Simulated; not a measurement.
# Cu2Sb (Cuprostibite) (P4/nmm): reference runs

Reference runs on Cu2Sb (Cuprostibite): the cell as given and a disturbed copy.

Everything below comes from runs of the program. Logs are shortened: lines on timing, memory, paths and dates and some standing lists are left out, and cuts for length are marked.

## 1. The crystal as given

The structure is tetragonal, space group P4/nmm (No. 129). Conventional cell: a = 4.001 Å, b = 4.001 Å, c = 6.104 Å, α = 90.00°, β = 90.00°, γ = 90.00°. Sb (site symmetry 4mm) is surrounded by 9 Cu at 2.62 to 2.83 Å. Around Cu (site symmetry 4mm) lie 4 Cu at 2.59 Å and 5 Sb at 2.62 to 2.83 Å. Around Cu (site symmetry -4m2) lie 8 Cu at 2.59 to 2.83 Å and 4 Sb at 2.71 Å.

## 2. Single point, PBEsol

File input.yaml:

```yaml
crystal:
  lattice:
    - [4.0006, 0.0, 0.0]
    - [0.0, 4.0006, 0.0]
    - [0.0, 0.0, 6.1043]
  atoms:
    - { symbol: Sb, position: [0.0, 0.5, 0.3] }
    - { symbol: Sb, position: [0.5, 0.0, 0.7] }
    - { symbol: Cu, position: [0.0, 0.5, 0.73] }
    - { symbol: Cu, position: [0.5, 0.0, 0.27] }
    - { symbol: Cu, position: [0.5, 0.5, 0.0] }
    - { symbol: Cu, position: [0.0, 0.0, 0.0] }
hamiltonian:
  xc: pbesol
  pseudopotentials: { kind: paw }
kpoints:
  mp_grid: { grid: [7, 7, 5] }
scf:
  occupations: { method: fermi_dirac, width: 0.05 }
output:
  forces: true
  stress: true
  eigenvalues: true
  write_density: true
  write_potential: true
  elf: true
  volumetric_format: npy
```

Potentials or basis: built-in PAW.

On the command line:

```bash
$ dft run input.yaml --threads 2 --pin off --max-ram 5632MiB --backend cpu --events-out ev --progress --plain --runs-dir out
```

Output:

```text
Warning: RAYON_NUM_THREADS=2 ignored (pool sized by the plan → 2); use --threads N
Engine: dft, x86_64-unknown-linux-gnu
Pseudopotentials: kind: paw
Pseudopotential: Sb, paw, valence charge 15, recommended cutoff 420 eV (normal), Sb.paw
Pseudopotential: Cu, paw, valence charge 19, recommended cutoff 420 eV (normal), Cu.paw
Functional definition: PBEsol
  exchange = pbesol_x
  correlation = pbesol_c
Crystal: 6 atoms, lattice volume = 97.698 Å³
Basis set: ecut = 420 eV, 1901 PW (Γ), exchange–correlation on 54×54×90 points (8 copies of the dense FFT grid, shifted against one another)
Bands: 64, of which v1, the nominal top of the filled ones, is band 53 counted from 1 (52 counted from 0)
Symmetry: 16 space group operations
Space group: P4/nmm (ITA 129), of the structure as read, at distance tolerance 4.6e-5 Å
k-points: 30 of 245
Non-local potential: Sb, projectors of the file, l = 0: 2, l = 1: 2, l = 2: 2, l = 3: 2
Non-local potential: Cu, projectors of the file, l = 0: 3, l = 1: 2, l = 2: 3, l = 3: 1
PAW form: soft (Blöchl's): semilocal exchange-correlation on the pseudo side does not see the compensation charge
PAW frozen core: Sb, regenerated for the run's functional, and the local potential with it (the file was generated under x = pbe(κ = 0.804, μ = 0.2195149727645171), c = pbe(β = 0.06672455060314922))
PAW frozen core: Cu, regenerated for the run's functional, and the local potential with it (the file was generated under x = pbe(κ = 0.804, μ = 0.2195149727645171), c = pbe(β = 0.06672455060314922))
PAW one-centre angular grid: Sb, 590 points (default); XC on 64 Gauss nodes
PAW one-centre angular grid: Cu, 590 points (default); XC on 64 Gauss nodes
Initial density: superposition of atomic densities (neutral atoms: chi_scale 0, normalization atom), corrected by the library's trained network
Initial wavefunctions: pseudopotential atomic-orbital guess
Functional: x = pbesol(κ = 0.804, μ = 0.12345679012345678), c = pbesol(β = 0.046)
SCF iter   1: F=—  HF=-39171.195452 eV  |F-HF|=—  |Δ(HF+E_count)|=         —  Δρ=1.27e-2  dr2=8.69e-2  ethr=1.77e-3  ⟨swp⟩=5.9  Hψ=7139  notcnv=0  defer=14
preconditioner: auto → Kerker (q_TF=auto, 2.766 Å⁻¹)  [metal: Δε(μ)=0.024 eV  Ē_g=15.595 eV  σ=0.050 eV  W_gap=0.12  n_scr=36 (ndim 8)  ℏωp=32.3 eV  f_vac=0.008  D(μ)=2.90/eV (n_scr^D=20)]
SCF iter   2: F=—  HF=-39171.177072 eV  |F-HF|=—  |Δ(HF+E_count)|=   1.84e-2  Δρ=1.43e-3  dr2=1.60e-3  ethr=8.20e-5  ⟨swp⟩=2.0  Hψ=3142  notcnv=0  defer=90
SCF iter   3: F=—  HF=-39171.176101 eV  |F-HF|=—  |Δ(HF+E_count)|=   9.71e-4  Δρ=1.48e-3  dr2=1.63e-3  ethr=1.51e-6  ⟨swp⟩=2.2  Hψ=2857  notcnv=0  defer=90
SCF iter   4: F=—  HF=-39171.175639 eV  |F-HF|=—  |Δ(HF+E_count)|=   4.62e-4  Δρ=2.47e-4  dr2=7.44e-5  ethr=1.51e-6  ⟨swp⟩=2.8  Hψ=3049  notcnv=0  defer=90
SCF iter   5: F=—  HF=-39171.175660 eV  |F-HF|=—  |Δ(HF+E_count)|=   2.09e-5  Δρ=1.22e-4  dr2=1.42e-5  ethr=7.02e-8  ⟨swp⟩=2.0  Hψ=2574  notcnv=0  defer=90
SCF iter   6: F=—  HF=-39171.175660 eV  |F-HF|=—  |Δ(HF+E_count)|=   8.11e-8  Δρ=1.13e-4  dr2=8.44e-6  ethr=1.34e-8  ⟨swp⟩=2.0  Hψ=3119  notcnv=0  defer=90
SCF iter   7: F=—  HF=-39171.175658 eV  |F-HF|=—  |Δ(HF+E_count)|=   1.72e-6  Δρ=2.52e-5  dr2=8.18e-7  ethr=7.96e-9  ⟨swp⟩=2.0  Hψ=2514  notcnv=0  defer=90
SCF iter   8: F=—  HF=-39171.175658 eV  |F-HF|=—  |Δ(HF+E_count)|=   1.17e-7  Δρ=8.89e-6  dr2=1.98e-7  ethr=7.71e-10  ⟨swp⟩=2.0  Hψ=2639  notcnv=0  defer=90
SCF iter   9: F=-39171.175658 eV  HF=-39171.175658 eV  |F-HF|=1.94e-8  |Δ(HF+E_count)|=   2.25e-8  Δρ=2.77e-6  dr2=2.08e-8  ethr=9.43e-11  ⟨swp⟩=12.5  Hψ=12610  notcnv=0
SCF 1 converged in 9 iterations: F = -39171.175658 eV  dr2 = 2.08e-8
SCF converged after 9 iterations
Free energy (F): -39171.175658 eV
Harris-Foulkes:  -39171.175658 eV  (|F-HF|=1.94e-8)
Internal energy: -39171.153492 eV  (E = F + TS)
E sigma→0 (E₀):  -39171.164575 eV
Entropy (-TS):   -0.022166 eV (-3.694 meV/atom)
Fermi energy:    14.678483 eV
--- Per-component energies (eV) ---
  E_band       = -1820.606171
  E_kinetic    = 1617.680473
  E_local      = -22157.897779  (includes V_loc(G=0)·N_el)
  E_nonlocal   = 2309.638283
  E_hartree    = 9938.128965
  E_xc         = -630.680011
  E_vxc        = -654.406034  (∫ρ·V_xc dr)
  E_paw        = -15518.848945  (= ΣΔE_a)
  E_vpaw       = -2811.892418  (= ΣTr[D̂ρ^β])
  E_aug_tail   = 0.001034  (compensation charges beyond the density's cutoff)
  E_ewald      = -14730.664037
  E_core_change = 1.488523  (= ΣΔE_core)
  E_smearing   = -0.022166  (= −TS)
  E_closure    = 0.000000  (closes the sum)
  Σ components = -39171.175658   (vs F -39171.175658, Δ=0.00e0)
--- Forces (eV/Å), atoms counted from 1 ---
  atom   1  Sb     0.00000000     0.00000000    -0.08391940
  atom   2  Sb     0.00000000     0.00000000     0.08391940
  atom   3  Cu     0.00000000     0.00000000     0.21354947
  atom   4  Cu     0.00000000     0.00000000    -0.21354947
  atom   5  Cu     0.00000000     0.00000000    -0.00000000
  atom   6  Cu     0.00000000     0.00000000     0.00000000
  max |Σ_I F_I| component: 2.08e-17 eV/Å
--- Stress (GPa, compression-positive) ---
       -3.383119       0.000000       0.000000
        0.000000      -3.383119       0.000000
        0.000000       0.000000      -3.149173
  P = ⅓ Tr σ = -3.3051 GPa (-33.051 kbar)
--- Band table (eV; the first three rows and the last of 30) ---
  k-point 0: bands = ["-98.1243", "-98.1222", "-97.8291", "-97.8290", "-55.7060", "-55.7024", "-55.6343", "-55.6343", "-55.6186", "-55.6186", "-55.3661", "-55.3661", "-55.3658", "-55.3658", "-55.3587", "-55.3578", "-14.4482", "-14.4419", "-14.4405", "-14.4321", "-14.4234", "-14.4234", "-14.4219", "-14.4127", "-14.4073", "-14.4073", "2.3543", "4.7290", "8.0013", "10.0313", "10.2701", "10.2701", "10.4894", "10.5537", "10.6981", "11.0763", "11.0763", "11.2964", "11.6230", "11.7052", "11.7052", "11.7212", "11.8130", "11.9741", "12.0142", "12.0142", "12.1364", "12.1460", "12.2592", "12.2629", "12.2629", "13.6081", "15.9805", "15.9805", "16.2670", "17.3606", "17.6742", "19.3839", "19.3839", "19.8524", "20.4791", "21.2943", "22.2047", "22.2047"]
  k-point 1: bands = ["-98.1243", "-98.1222", "-97.8291", "-97.8290", "-55.7060", "-55.7024", "-55.6343", "-55.6343", "-55.6186", "-55.6186", "-55.3661", "-55.3661", "-55.3658", "-55.3658", "-55.3587", "-55.3578", "-14.4479", "-14.4418", "-14.4408", "-14.4322", "-14.4231", "-14.4231", "-14.4218", "-14.4125", "-14.4076", "-14.4076", "2.5004", "4.3461", "8.3410", "9.9609", "10.2658", "10.2658", "10.4922", "10.5862", "10.8521", "11.1099", "11.1099", "11.2570", "11.6018", "11.6209", "11.6209", "11.6763", "11.7554", "11.7554", "11.8314", "11.9685", "12.1560", "12.2223", "12.2592", "12.7541", "12.7541", "13.5195", "15.5303", "15.5303", "16.0935", "17.7486", "17.9913", "18.9492", "19.2858", "19.8713", "19.8713", "22.1725", "22.5191", "22.5191"]
  k-point 2: bands = ["-98.1243", "-98.1222", "-97.8291", "-97.8290", "-55.7060", "-55.7024", "-55.6343", "-55.6343", "-55.6186", "-55.6186", "-55.3661", "-55.3661", "-55.3657", "-55.3657", "-55.3586", "-55.3578", "-14.4473", "-14.4415", "-14.4414", "-14.4325", "-14.4226", "-14.4226", "-14.4217", "-14.4123", "-14.4081", "-14.4081", "2.9166", "3.6245", "8.9690", "9.5681", "10.2591", "10.2591", "10.4968", "10.6483", "11.1696", "11.1696", "11.1837", "11.2183", "11.4704", "11.4704", "11.5534", "11.5729", "11.6319", "11.6319", "11.8555", "11.9610", "12.1701", "12.2592", "12.6806", "13.2551", "13.4558", "13.4558", "14.7069", "14.7069", "16.1048", "16.9683", "17.9523", "18.6461", "19.3075", "20.7227", "20.7227", "22.8943", "22.8943", "23.5638"]
  k-point 29: bands = ["-98.1233", "-98.1232", "-97.8291", "-97.8291", "-55.7048", "-55.7046", "-55.6359", "-55.6352", "-55.6177", "-55.6169", "-55.3667", "-55.3667", "-55.3658", "-55.3658", "-55.3575", "-55.3575", "-14.4444", "-14.4439", "-14.4278", "-14.4271", "-14.4264", "-14.4260", "-14.4103", "-14.4099", "-14.4096", "-14.4092", "4.9364", "5.0273", "8.5773", "8.8779", "9.3283", "9.8651", "10.1725", "10.3569", "10.6175", "10.7520", "10.9445", "11.0160", "11.1271", "11.2066", "11.2682", "11.2905", "11.8397", "11.8576", "11.9211", "11.9802", "12.0283", "12.1173", "12.1694", "12.1934", "12.2852", "12.4343", "12.7661", "13.1228", "16.5789", "17.1363", "18.7065", "18.8271", "19.5702", "19.7108", "20.9944", "21.7276", "25.3194", "25.8422"]
```

rho_z.tsv:

```text
# z_ang	rho[e/angstrom^3]
# format = dft-planar-average/11
# lattice	4.000600000	0.000000000	0.000000000
# lattice	0.000000000	4.000600000	0.000000000
# lattice	0.000000000	0.000000000	6.104300000
# sites	6
# site	51	0.000000000	2.000300000	1.831290000
# site	51	2.000300000	0.000000000	4.273010000
# site	29	0.000000000	2.000300000	4.456139000
# site	29	2.000300000	0.000000000	1.648161000
# site	29	2.000300000	2.000300000	0.000000000
# site	29	0.000000000	0.000000000	0.000000000
0.000000	3.366306e0
0.135651	2.903620e0
0.271302	1.927808e0
0.406953	1.091338e0
0.542604	6.160795e-1
0.678256	4.042399e-1
[... 37 lines left out ...]
5.832998	1.927808e0
5.968649	2.903620e0
```

v_z.tsv:

```text
# z_ang	v_es[eV]	v_tot[eV]
# format = dft-planar-average/11
# xc	pbesol
# density_cutoff_ev	1680
# datasets	Sb=:simpson_from_first_knot:soft:shift=-1269804	Cu=:simpson_from_first_knot:soft:shift=-1116002
# lattice	4.000600000	0.000000000	0.000000000
# lattice	0.000000000	4.000600000	0.000000000
# lattice	0.000000000	0.000000000	6.104300000
# sites	6
# site	51	0.000000000	2.000300000	1.831290000
# site	51	2.000300000	0.000000000	4.273010000
# site	29	0.000000000	2.000300000	4.456139000
# site	29	2.000300000	0.000000000	1.648161000
# site	29	2.000300000	2.000300000	0.000000000
# site	29	0.000000000	0.000000000	0.000000000
0.000000	2.687106e0	-1.001004e1
0.135651	3.050544e0	-9.526920e0
0.271302	4.143278e0	-8.118718e0
0.406953	5.913479e0	-5.937964e0
0.542604	8.093333e0	-3.358995e0
0.678256	1.004698e1	-1.110100e0
[... 37 lines left out ...]
5.832998	4.143278e0	-8.118718e0
5.968649	3.050544e0	-9.526920e0
```

It took 23 s on 2 threads of AMD EPYC, shared host; peak memory 0.53 GiB.

What came out:

- Free energy: -39171.1757 eV
- Pressure: -3.3 GPa
- Largest force: 0.214 eV/Å
- Band gap on the k mesh: none (metal or under the smearing width)

Forces in eV/Å, atoms in the order of the input:
```
Sb   0.000  0.000 -0.084
Sb   0.000  0.000  0.084
Cu   0.000  0.000  0.214
Cu   0.000  0.000 -0.214
Cu   0.000  0.000  0.000
Cu   0.000  0.000  0.000
```

Stress tensor (GPa, compression positive):
```
-3.38  0.00  0.00
 0.00 -3.38  0.00
 0.00  0.00 -3.15
```

Levels at points of the mesh, in eV from the Fermi level:
| k point | band 50 | band 51 | band 52 | band 53 | band 54 | band 55 | band 56 | band 57 |
| --- | --- | --- | --- | --- | --- | --- | --- | --- |
| (0.00, 0.00, 0.00) | -2.42 | -2.42 | -1.07 | 1.30 | 1.30 | 1.59 | 2.68 | 3.00 |

Caveat: the PAW data sets come from PBE, with cores solved anew for the run's functional, which leaves a small shift of forces and pressure. The run has no spin-orbit coupling, so splittings on Sb are missing.

## 3. Single point, PBEsol (atoms moved at random, drawn with an rms of 0.05 Å)

File input.yaml:

```yaml
crystal:
  lattice:
    - [4.0006, 0.0, 0.0]
    - [0.0, 4.0006, 0.0]
    - [0.0, 0.0, 6.1043]
  atoms:
    - { symbol: Sb, position: [0.006878, 0.490047, 0.300924] }
    - { symbol: Sb, position: [0.501758, -0.005, 0.698077] }
    - { symbol: Cu, position: [-0.004993, 0.49818, 0.731531] }
    - { symbol: Cu, position: [0.490343, 0.001431, 0.267483] }
    - { symbol: Cu, position: [0.486838, 0.505825, 0.002923] }
    - { symbol: Cu, position: [-0.002793, 0.013303, -0.003768] }
hamiltonian:
  xc: pbesol
  pseudopotentials: { kind: paw }
kpoints:
  mp_grid: { grid: [7, 7, 5] }
scf:
  occupations: { method: fermi_dirac, width: 0.05 }
output:
  forces: true
  stress: true
  eigenvalues: true
```

Potentials or basis: built-in PAW.

On the command line:

```bash
$ dft run input.yaml --threads 2 --pin off --max-ram 5632MiB --backend cpu --events-out ev --progress --plain --runs-dir out
```

It took 2 min on 2 threads of AMD EPYC, shared host; peak memory 0.8 GiB.

It converged, with:

| Quantity | Value |
| --- | --- |
| Free energy | -39171.1480 eV |
| Pressure | -3.1 GPa |
| Largest force | 0.404 eV/Å |
| Band gap on the k mesh | none (metal or under the smearing width) |

Forces in eV/Å, atoms in the order of the input:
```
Sb  -0.296  0.265 -0.072
Sb  -0.068  0.090  0.130
Cu  -0.013  0.078  0.157
Cu   0.151 -0.062 -0.171
Cu   0.246 -0.084 -0.119
Cu  -0.019 -0.286  0.075
```

Stress tensor (GPa, compression positive):
```
-3.29 -0.04 -0.12
-0.04 -3.14  0.06
-0.12  0.06 -2.93
```

Levels at points of the mesh, in eV from the Fermi level:
| k point | band 50 | band 51 | band 52 | band 53 | band 54 | band 55 | band 56 | band 57 |
| --- | --- | --- | --- | --- | --- | --- | --- | --- |
| (0.00, 0.00, 0.00) | -2.41 | -2.39 | -1.11 | 1.27 | 1.31 | 1.62 | 2.68 | 3.00 |

Caveat: the PAW data sets come from PBE, with cores solved anew for the run's functional, which leaves a small shift of forces and pressure. The run has no spin-orbit coupling, so splittings on Sb are missing.
